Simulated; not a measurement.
# Structures of NaIn: which is lowest?

Plane-wave DFT with scalar-relativistic PAW potentials, cutoff 420 eV, Γ-centred meshes chosen by cell and gap, Gaussian smearing with energies taken to zero width. Every cell was relaxed (cell and atoms) in a run of its own, within the symmetry of its start. Functional: PBE.

Relaxed structures (starts from databases or built by putting these elements on another compound's sites):
A. P6_3/mmc, 4 atoms in the computed cell, a = 3.446 Å, c = 10.972 Å; sites (symmetry × multiplicity) Na -3m. × 2, In -6m2 × 2; start: built
B. P4/mmm, 2 atoms in the computed cell, a = 3.261 Å, c = 5.122 Å; sites (symmetry × multiplicity) Na 4/mmm × 1, In 4/mmm × 1; start: built
C. Fd-3m, 4 atoms in the computed cell, a = 7.458 Å; sites (symmetry × multiplicity) Na -43m × 8, In -43m × 8; start: database

Problem. Rank them by energy. Could pressure change the order?

Solution.
```tsv
structure	group	E − E(lowest) (meV/atom)	V (Å³/atom)	gap on mesh (eV)
C	Fd-3m	0.0	25.92	0.00
B	P4/mmm	52	27.23	0.00
A	P6_3/mmc	92	28.20	0.00
```

C is lowest, 52 meV/atom under B. The lowest is also the densest of these, so pressure wouldn't bring one of the others in at first order. Other structures may lie lower than all of these, and vibrations aren't counted.

Cost: 3 timed runs behind this (PBE cell relaxation; inputs of 2 to 4 atoms) needed 40 s to 2.3 min of wall time each, on one thread of Intel Xeon Platinum 8375C (Ice Lake). Launch command: `dft run input.yaml --threads 1 --pin off --max-ram 2560MiB --backend cpu --events-out ev --progress --plain --runs-dir out`. The hosts were shared, so the times are rough. The program was a development build.
